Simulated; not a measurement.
HfSeS at several levels of theory

One geometry, relaxed with PBE+D3(BJ), and single points on it; plane waves with PAW potentials, scalar-relativistic unless the row names spin-orbit coupling. No spin polarisation. Meshes are on the primitive cell of 3 atoms. Gaps are the least over mesh and band path; pressure is positive in compression. Smearing is Gaussian, 0.02 eV. Rows that don't name D3 lack it, which shows in their pressure.

```xyz
3
Lattice="3.6612 0.0000 0.0000 -1.8306 3.1707 0.0000 0.0000 0.0000 5.9343" Properties=species:S:1:pos:R:3 pbc="T T T"
Hf    1.8306    1.0569    5.8581
Se    0.0000    0.0000    1.5580
S     0.0000    2.1138    4.4526
```

| level | cutoff (eV) | k mesh | gap (eV) | pressure (GPa) | rough cost with bands (core-min) |
| --- | --- | --- | --- | --- | --- |
| PBE+D3(BJ) | 420 | 12×12×6 | 0.54 | 0.0 | 1.3 |

Question: What do r2SCAN, PBE+D3(BJ) with spin-orbit coupling, LDA give on the same cell?

Answer:
```json
{"level": "r2SCAN", "cutoff (eV)": "500", "k mesh": "12×12×6", "gap (eV)": "0.86", "pressure (GPa)": "1.6", "rough cost with bands (core-min)": "2.1"}
{"level": "PBE+D3(BJ) with spin-orbit coupling", "cutoff (eV)": "420", "k mesh": "12×12×6", "gap (eV)": "0.41", "pressure (GPa)": "-0.1", "rough cost with bands (core-min)": "3"}
{"level": "LDA", "cutoff (eV)": "420", "k mesh": "12×12×6", "gap (eV)": "0.41", "pressure (GPa)": "-3.5", "rough cost with bands (core-min)": "1.3"}
```

Spin-orbit coupling is left out except in a row that names it, which matters for the bands of heavy elements.